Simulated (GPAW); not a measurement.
MnRh:

```
CELL_PARAMETERS angstrom
3.04400 0.00000 0.00000
0.00000 3.04400 0.00000
0.00000 0.00000 3.04400
ATOMIC_POSITIONS crystal
Rh 0.50000 0.50000 0.50000
Mn 0.00000 0.00000 0.00000
```

Base run:

```yaml
Program: GPAW 26.7.0
Functional: PBEsol
Potentials_or_basis: PAW data sets generated in the run's folder for this functional
Cutoff: 600 eV
Basis: pw
k_mesh: 9 × 9 × 9
Occupations: fermi-dirac, width 0.05 eV
Spin: collinear spin, ferromagnetic start
Starting_moments: "[0.6, 4.0] μB"
Hubbard_terms: Mn d U = 8 eV
```

Its results: pressure 16.1 GPa; net moment 4.87 μB per cell; site moments Rh +0.17; Mn +4.47 μB.

Question: The run is repeated on the same cell with these changes: hubbard terms from Mn d U = 8 eV to none. What comes out?

Answer: Pressure -8.6 GPa; net moment 4.07 μB per cell; site moments Rh +0.51; Mn +3.39 μB.

Caveats: the U is typed as a test and isn't derived for this compound (some runs).

Not every run made on this cell is shown here.

Wall times with 2 atoms in the input: PBEsol+U band structure, 73 s on one thread of Intel Xeon Platinum 8488C (Sapphire Rapids); PBEsol band structure, 92 s on one thread of Arm Neoverse V1. This isn't a like-for-like benchmark. The hosts were shared, so the times are rough.
